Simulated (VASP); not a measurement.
Runs of VASP 6.6.1 on AlAs. Symmetry: F-43m, No. 216, cubic system. The conventional cell has a = 5.661 Å, b = 5.661 Å, c = 5.661 Å, α = 90.00°, β = 90.00°, γ = 90.00°. As (site symmetry -43m) is surrounded by 4 Al at 2.45 Å. Al (site symmetry -43m) has 4 As at 2.45 Å as nearest neighbours. 

```csv
task,level,spin,exchange at q = 0,share of exact exchange,screening parameter,gap on the mesh (eV),pressure (GPa)
band structure,PBE0,off,truncated,-,-,2.75,0.6
band structure,r2SCAN-EpsX,off,truncated,0.1023,-,2.26,0.1
band structure,HSE06,off,-,-,0.2 1/A,(b),0.7
band structure,HSE03,off,-,-,-,1.93,(a)
single point,HSE06,"SOC, no magnetisation",-,-,0.2 1/A,-,0.7
```

Alike in all rows: potentials or basis VASP PAW PBE potentials, release 64 (As, Al); cell as given; k mesh 6 × 6 × 6; cutoff (eV) 520; smearing gaussian 0.02 eV.

Question: Fill in the values left out.

Answer: (a) 0.9; (b) 2.10.

Caveats: the PAW data sets were made with another functional, which shifts forces and pressure a little.

A k mesh can miss the band edges, and rows without SOC leave out spin-orbit coupling on As.

Run times: 5 timed runs behind this (inputs of 2 atoms) took 5.7 to 7.8 min of wall time each (median 6.4 min), on 4 MPI ranks of Intel Xeon 6975P-C (Granite Rapids). Of these: PBE0 band structure, 5.7 min; r2SCAN-EpsX band structure, 7.8 min. Each time covers all that its run computed. The hosts were shared with other jobs, which can slow a run.
